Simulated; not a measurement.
## ZnCl2, a database entry at a rescaled volume

```xyz
6
Lattice="-2.6961 2.6961 5.1595 2.6961 -2.6961 5.1595 2.6961 2.6961 -5.1595" Properties=species:S:1:pos:R:3 pbc="T T T"
Cl    1.3481    1.3481    1.2899
Cl   -1.3481    1.3481    3.8696
Cl    1.3481    1.3481    6.4493
Cl    1.3481   -1.3481    3.8696
Zn    0.0000    0.0000    0.0000
Zn    0.0000    2.6961    2.5797
```

Method: PBE, no spin polarisation; PAW, plane waves to 420 eV, 7×7×7 Γ-centred mesh, fermi-dirac occupations (width 0.0221 eV), atoms fixed.

**Question.** Where is the largest force?

**Answer.** The largest is on Cl2 (and as large on other atoms): 0.16 eV/Å, components (0.00, 0.16, 0.00). It makes 54° with the line to a nearest neighbour, Zn5 at 2.30 Å.

**Question.** Is there a gap, and of what kind?

**Answer.** The gap is 3.91 eV, direct at the points sampled.

**Question.** What does the stress say?

**Answer.** The pressure is 0.7 GPa (compression positive), so with the atoms held at these fractions the cell would first expand.

**Question.** Which orbitals make up the band edges?

**Answer.** Within 0.7 eV of the edges, the states project mainly on Cl p (94 %) below the gap and on Zn s (64 %) and Cl p (23 %) above it.

Origin: a database entry at a rescaled volume.

The run behind this (6 atoms in its input) needed 96 s on one thread (processor not recorded). The command was `dft run input.yaml --threads 1 --pin off --max-ram 2560MiB --backend cpu --events-out ev --progress --plain --runs-dir out`. The program was a development build.
